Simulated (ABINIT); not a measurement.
# MnPt (P4/mmm) in ABINIT: convergence with pawecutdg

Aim: find how far pawecutdg must go before the results for MnPt settle, at PBE. This setting moves, with any that are tied to it; all else stays.

Program: ABINIT 10.8.3 (patched build). These are calculated values, not measurements. Logs are shortened: lines on timing, memory, paths and dates and some standing lists are left out, and cuts for length are marked. The log counts tension as positive stress, the text compression.

## (1) The crystal as given

It takes space group P4/mmm (No. 123, tetragonal). Conventional cell: a = 2.830 Å, b = 2.830 Å, c = 3.660 Å, α = 90.00°, β = 90.00°, γ = 90.00°. Around Pt (site symmetry 4/mmm) lie 8 Mn at 2.71 Å and 4 Pt at 2.83 Å. Mn (site symmetry 4/mmm) has 8 Pt at 2.71 Å and 4 Mn at 2.83 Å as nearest neighbours.

## (2) With pawecutdg 26 Ha

run.abi

```
# Pseudopotentials
pp_dirpath "./"
pseudos "Pt.GGA_PBE-JTH.xml, Mn.GGA_PBE-JTH.xml"

# Structure
acell 5.3479249327 5.3479249327 6.9163976161
rprim
     1.0000000000     0.0000000000     0.0000000000
     0.0000000000     1.0000000000     0.0000000000
     0.0000000000     0.0000000000     1.0000000000
ntypat 2
znucl 78 25
natom 2
typat 1 2
xcart
     1.4150000000     1.4150000000     1.8300000000
     0.0000000000     0.0000000000     0.0000000000 Angstrom

# Plane-wave basis
ecut 26.0
pawecutdg 26.0
pawxcdev 0

# k points
kptopt 1
ngkpt 6 6 5
nshiftk 1
shiftk 0.0 0.0 0.0

# Exchange and correlation
ixc 11

# Bands and occupations
nband 18
occopt 4
tsmear 0.1 eV

# Spin
nsppol 2
spinat
     0.0000000000     0.0000000000     0.0000000000
     0.0000000000     0.0000000000     4.0000000000

# SCF cycle
nstep 100
tolvrs 1.0e-9

# Output
iomode 3
prtwf 0
prtden 0
prteig 0
prtebands 0
enunit 1
```

Potentials or basis: JTH PAW PBE v2.0.

Command:

```console
abinit run.abi > log 2>&1
```

run.abo:

```text
.Version 10.8.3 of ABINIT
 Symmetries : space group P4/m m m (#123); Bravais tP (primitive tetrag.)
================================================================================
 Values of the parameters that define the memory need of the present run
     intxc =       0    ionmov =       0      iscf =      17    lmnmax =      18
     lnmax =       6     mgfft =      32  mpssoang =       3    mqgrid =    3001
     natom =       2  nloc_mem =       2    nspden =       2   nspinor =       1
    nsppol =       2      nsym =      16    n1xccc =       1    ntypat =       2
    occopt =       4   xclevel =       2
       mpw =        1276          nfft =       23328          nkpt =          30
 PAW method is used; the additional fine FFT grid is defined by:
   mgfftf=        32    nfftf =     23328
================================================================================
================================================================================

--------------------------------------------------------------------------------
------------- Echo of variables that govern the present computation ------------
--------------------------------------------------------------------------------
 -outvars: echo values of preprocessed input variables --------
            acell      5.3479249327E+00  5.3479249327E+00  6.9163976161E+00 Bohr
              amu      1.95080000E+02  5.49380500E+01
             ecut      2.60000000E+01 Hartree
           enunit           1
              ixc          11
         kptrlatt        6    0    0      0    6    0      0    0    5
          kptrlen      3.20875496E+01
            natom           2
            nband          18
            ngfft          27      27      32
          ngfftdg          27      27      32
             nkpt          30
           nspden           2
           nsppol           2
            nstep         100
             nsym          16
           ntypat           2
           occopt           4
        pawecutdg      2.60000000E+01 Hartree
         pawxcdev           0
           prtden           0
        prtebands           0
           prteig           0
            prtwf           0
          spgroup         123
           spinat      0.0000000000E+00  0.0000000000E+00  0.0000000000E+00
                       0.0000000000E+00  0.0000000000E+00  4.0000000000E+00
           tolvrs      1.00000000E-09
           tsmear      3.67493222E-03 Hartree
            typat      1  2
           useylm           1
           xangst      1.4149999990E+00  1.4149999990E+00  1.8299999988E+00
                       0.0000000000E+00  0.0000000000E+00  0.0000000000E+00
            xcart      2.6739624663E+00  2.6739624663E+00  3.4581988081E+00
                       0.0000000000E+00  0.0000000000E+00  0.0000000000E+00
             xred      5.0000000000E-01  5.0000000000E-01  5.0000000000E-01
                       0.0000000000E+00  0.0000000000E+00  0.0000000000E+00
            znucl       78.00000   25.00000

================================================================================

 chkinp: Checking input parameters for consistency.

================================================================================
== DATASET  1 ==================================================================

[... 142 lines left out ...]
    2       0.000000000000      0.000000000000      0.000000000000

 cartesian coordinates (angstrom) at end:
    1      1.41499999904245     1.41499999904245     1.82999999875048
    2      0.00000000000000     0.00000000000000     0.00000000000000

 cartesian forces (hartree/bohr) at end:
    1     -0.00000000000000    -0.00000000000000    -0.00000000000000
    2     -0.00000000000000    -0.00000000000000    -0.00000000000000
 frms,max,avg= 0.0000000E+00 0.0000000E+00   0.000E+00  0.000E+00  0.000E+00 h/b

 cartesian forces (eV/Angstrom) at end:
    1     -0.00000000000000    -0.00000000000000    -0.00000000000000
    2     -0.00000000000000    -0.00000000000000    -0.00000000000000
 frms,max,avg= 0.0000000E+00 0.0000000E+00   0.000E+00  0.000E+00  0.000E+00 e/A
 length scales=  5.347924932700  5.347924932700  6.916397616100 bohr
              =  2.829999998085  2.829999998085  3.659999997501 angstroms
 Fermi (or HOMO) energy (eV) =   8.59242   Average Vxc (eV)= -12.07777
 Eigenvalues (   eV  ) for nkpt=  30  k points, SPIN UP:
 kpt#   1, nband= 18, wtk=  0.00556, kpt=  0.0000  0.0000  0.0000 (reduced coord)
 -72.37631  -41.08718  -41.07298  -41.07298   -0.72076    2.55305    2.68148    5.31824
   5.31824    5.99218    6.61695    7.26567    8.13965    8.50250    8.50250   11.52274
  18.84773   19.15868
 prteigrs : prtvol=0 or 1, do not print more k-points.

 Eigenvalues (   eV  ) for nkpt=  30  k points, SPIN DOWN:
 kpt#   1, nband= 18, wtk=  0.00556, kpt=  0.0000  0.0000  0.0000 (reduced coord)
 -68.35204  -37.15770  -37.12107  -37.12107   -0.38899    3.23700    3.24301    6.24641
   6.24641    7.47171    9.10267   10.28680   11.12062   11.22305   11.22305   11.93979
  19.65124   19.65144
 prteigrs : prtvol=0 or 1, do not print more k-points.

--- !EnergyTerms
iteration_state     : {dtset: 1, }
comment             : Components of total free energy in Hartree
kinetic             :  2.04678440275564E+01
hartree             :  2.66580533608460E+01
xc                  : -6.59884301066208E+00
Ewald energy        : -9.96213018048359E+01
psp_core            :  7.80212337279289E+00
local_psp           : -7.50430147421721E+01
PAW spherical_terms : -5.53053454529425E+00
internal            : -1.31865673341769E+02
'-kT*entropy'       :  4.96115611589571E-05
total_energy        : -1.31865623730208E+02
total_energy_eV     : -3.58824641988988E+03
...

--- !EnergyTermsDC
iteration_state     : {dtset: 1, }
comment             : '"Double-counting" decomposition of free energy'
band_energy         : -1.04406058007433E+01
Ewald energy        : -9.96213018048359E+01
psp_core            :  7.80212337279289E+00
xc_dc               : -2.50761813686003E+01
PAW spherical_terms : -4.52969389096389E+00
internal            : -1.31865659492350E+02
'-kT*entropy'       :  4.96115611589571E-05
total_energy_dc     : -1.31865609880789E+02
total_energy_dc_eV  : -3.58824604302800E+03
...

--- !EnergyTermsWithPAWCore
iteration_state     : {dtset: 1, }
comment             : 'Components of total free energy, including PAW core contributions'
Total energy        : -1.95724031032727E+04
Total energy DC     : -1.95724030894233E+04
Total energy (eV)   : -5.32592220605191E+05
Total energy DC (eV): -5.32592220228329E+05
...

 Cartesian components of stress tensor (hartree/bohr^3)
  sigma(1 1)= -1.19261969E-04  sigma(3 2)=  0.00000000E+00
  sigma(2 2)= -1.19261969E-04  sigma(3 1)=  0.00000000E+00
  sigma(3 3)= -1.06001248E-04  sigma(2 1)=  0.00000000E+00

-Cartesian components of stress tensor (GPa)         [Pressure=  3.3788E+00 GPa]
- sigma(1 1)= -3.50880827E+00  sigma(3 2)=  0.00000000E+00
- sigma(2 2)= -3.50880827E+00  sigma(3 1)=  0.00000000E+00
- sigma(3 3)= -3.11866440E+00  sigma(2 1)=  0.00000000E+00

== END DATASET(S) ==============================================================
================================================================================

 -outvars: echo values of variables after computation  --------
            acell      5.3479249327E+00  5.3479249327E+00  6.9163976161E+00 Bohr
           etotal     -1.3186560988E+02
            fcart     -0.0000000000E+00 -0.0000000000E+00 -0.0000000000E+00
                      -0.0000000000E+00 -0.0000000000E+00 -0.0000000000E+00
           strten     -1.1926196898E-04 -1.1926196898E-04 -1.0600124827E-04
                       0.0000000000E+00  0.0000000000E+00  0.0000000000E+00
           xangst      1.4149999990E+00  1.4149999990E+00  1.8299999988E+00
                       0.0000000000E+00  0.0000000000E+00  0.0000000000E+00
             xred      5.0000000000E-01  5.0000000000E-01  5.0000000000E-01
                       0.0000000000E+00  0.0000000000E+00  0.0000000000E+00
 Calculation completed.
```

It took 77 s on 1 thread of Arm Neoverse V2, shared host; peak memory 0.15 GiB.

What came out:

```
Free energy                                           : -3588.2460 eV
Pressure                                              : 3.4 GPa
Band gap on the k mesh                                : none (metal or under the smearing width)
Net moment                                            : 4.12 μB per cell
Site moments                                          : Pt +0.37; Mn +3.58 μB
Valence electrons inside the program's atomic spheres : Pt 8.65; Mn 13.11
```

## (3) With pawecutdg 31.2

Edit run.abi of step 2 so:

```diff
@@ -20,3 +20,3 @@
 ecut 26.0
-pawecutdg 26.0
+pawecutdg 31.2
 pawxcdev 0
```

Potentials or basis: JTH PAW PBE v2.0.

Command:

```console
abinit run.abi > log 2>&1
```

Wall time 74 s (1 thread of Arm Neoverse V2, shared host); peak memory 0.15 GiB.

Results (log left out):

* Free energy: -3588.2459 eV
* Pressure: 3.4 GPa
* Band gap on the k mesh: none (metal or under the smearing width)
* Net moment: 4.12 μB per cell
* Site moments: Pt +0.37; Mn +3.58 μB
* Valence electrons inside the program's atomic spheres: Pt 8.65; Mn 13.09

## (4) With pawecutdg 39

Edit run.abi of step 3 so:

```diff
@@ -20,3 +20,3 @@
 ecut 26.0
-pawecutdg 31.2
+pawecutdg 39.0
 pawxcdev 0
```

Command:

```console
abinit run.abi > log 2>&1
```

It took 75 s on 1 thread of Arm Neoverse V2, shared host; peak memory 0.15 GiB.

It converged, with:

```yaml
Free_energy: -3588.2454 eV
Pressure: 3.4 GPa
Band_gap_on_the_k_mesh: none (metal or under the smearing width)
Net_moment: 4.12 μB per cell
Site_moments: Pt +0.37; Mn +3.59 μB
Valence_electrons_inside_the_program's_atomic_spheres: Pt 8.65; Mn 13.11
```

## (5) With pawecutdg 46.8

Edit run.abi of step 4 so:

```diff
@@ -20,3 +20,3 @@
 ecut 26.0
-pawecutdg 39.0
+pawecutdg 46.8
 pawxcdev 0
```

Command:

```console
abinit run.abi > log 2>&1
```

It took 73 s on 1 thread of Arm Neoverse V2, shared host; peak memory 0.16 GiB.

Results (log left out):

```
Free energy                                           : -3588.2454 eV
Pressure                                              : 3.4 GPa
Band gap on the k mesh                                : none (metal or under the smearing width)
Net moment                                            : 4.12 μB per cell
Site moments                                          : Pt +0.37; Mn +3.58 μB
Valence electrons inside the program's atomic spheres : Pt 8.65; Mn 13.10
```

## (6) With pawecutdg 57.2

Edit run.abi of step 5 so:

```diff
@@ -20,3 +20,3 @@
 ecut 26.0
-pawecutdg 46.8
+pawecutdg 57.2
 pawxcdev 0
```

Potentials or basis: JTH PAW PBE v2.0.

Command:

```console
abinit run.abi > log 2>&1
```

It took 81 s on 1 thread of Arm Neoverse V2, shared host; peak memory 0.17 GiB.

The run converged. Its results:

| Quantity | Value |
| --- | --- |
| Free energy | -3588.2455 eV |
| Pressure | 3.4 GPa |
| Band gap on the k mesh | none (metal or under the smearing width) |
| Net moment | 4.12 μB per cell |
| Site moments | Pt +0.37; Mn +3.58 μB |
| Valence electrons inside the program's atomic spheres | Pt 8.67; Mn 13.11 |

## (7) With pawecutdg 70.2

Edit run.abi of step 6 so:

```diff
@@ -20,3 +20,3 @@
 ecut 26.0
-pawecutdg 57.2
+pawecutdg 70.2
 pawxcdev 0
```

Command:

```console
abinit run.abi > log 2>&1
```

Run time: 74 s. Hardware: 1 thread of Arm Neoverse V2, shared host; peak memory 0.18 GiB.

The run converged. Its results:

* Free energy: -3588.2455 eV
* Pressure: 3.4 GPa
* Band gap on the k mesh: none (metal or under the smearing width)
* Net moment: 4.12 μB per cell
* Site moments: Pt +0.37; Mn +3.58 μB
* Valence electrons inside the program's atomic spheres: Pt 8.65; Mn 13.11

## (8) With pawecutdg 85.8

Edit run.abi of step 7 so:

```diff
@@ -20,3 +20,3 @@
 ecut 26.0
-pawecutdg 70.2
+pawecutdg 85.8
 pawxcdev 0
```

Command:

```console
abinit run.abi > log 2>&1
```

Run time: 81 s. Hardware: 1 thread of Arm Neoverse V2, shared host; peak memory 0.19 GiB.

It converged, with:

| Item | Value |
| --- | --- |
| Free energy | -3588.2455 eV |
| Pressure | 3.4 GPa |
| Band gap on the k mesh | none (metal or under the smearing width) |
| Net moment | 4.12 μB per cell |
| Site moments | Pt +0.37; Mn +3.58 μB |
| Valence electrons inside the program's atomic spheres | Pt 8.66; Mn 13.11 |

## (9) Result

```csv
pawecutdg,energy less the tightest run (meV/atom),SCF cycles,CPU time (s),peak memory (GiB)
26 Ha,-0.26,27,77,0.15
31.2,-0.17,26,74,0.15
39,0.04,26,75,0.15
46.8,0.04,26,73,0.16
57.2,0.02,29,81,0.17
70.2,0.00,26,74,0.18
85.8,0.00,28,81,0.19
```

Against the tightest run, the energy stays within 1 meV/atom from 26 Ha on. The tightest run that finished is the yardstick and may itself not be fully converged.

Caveats: all runs use coarse meshes.
